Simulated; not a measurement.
An elastic constant from a strain scan in NaCuO₂

The calculation used an electronic-structure code, DFT PBE+U, scalar-relativistic, plane waves, PAW. Cutoff 420 eV, Γ-centred 12×12×6 k-points, Gaussian smearing of 0.05 eV. U_eff on d shells: Cu 4 eV. No spin polarisation. Energies are free energies at this smearing, counted from the undisturbed cell; pressure is positive in compression.

Reference structure (relaxed at this level; it needn't be the usual structure):

```
Na Cu O
1.0
     3.31859   -1.39072   -0.08364
     3.31859    1.39072   -0.08364
    -3.39879    0.00000    5.37213
Na Cu O
1 1 2
Direct
  0.50000 0.50000 0.50000
  0.00000 0.00000 0.00000
  0.65209 0.65209 0.23073
  0.34791 0.34791 0.76927
```

The cell is strained by ε times the Voigt pattern (0, 0, 0, 0, 0, 1) (xx, yy, zz, yz, xz, xy; engineering shear) with fractional coordinates fixed. The cell holds 4 atoms in V0 = 48.80 Å³. The stress column is τ = (1/V0) dE/dε, got from the stress tensor σ (compression positive) at each point as −det(1 + εP) σ : P(1 + εP)⁻¹, with P the pattern as a tensor.

```
      ε  ΔE (meV/atom)  τ (GPa)
-0.0525          1.966   -0.987
-0.0450          1.447   -0.845
-0.0300          0.644   -0.563
-0.0150          0.151   -0.281
 0.0000          0.000    0.000
 0.0150          0.151    0.281
 0.0300          0.644    0.563
 0.0450          1.447    0.845
 0.0525          1.966    0.987
 0.0600              ?        ?
```

Which combination of elastic constants does this scan measure, and how large is it?

For small ε, τ = τ0 + Kε with K = pᵀCp, which for this pattern is C66 in the Cartesian frame shown. The parabola through τ at ε = -0.0150, 0 and 0.0150 has slope K = 18.7 GPa at zero. The energies per cell, E = NΔE, of the same two points give K = 2[E(ε₊)/ε₊ − E(ε₋)/ε₋]/[(ε₊ − ε₋)V0] = 17.7 GPa, in agreement. These are clamped-ion values.

Predict the withheld row at ε = 0.0600 from the harmonic law, and compare.

ΔE = V0(τ0 ε + Kε²/2)/N = 2.569 meV/atom and τ = 1.12 GPa. The calculation gives 2.568 meV/atom and 1.13 GPa, a miss of 0.01 meV/atom at most, so the harmonic law still holds here.

Forces appear on the atoms along this scan, and letting them relax would lower the energy and soften the response.

Cost: 6 runs of about 4.6 core-minutes in all, on Arm Neoverse V1 (shared hosts).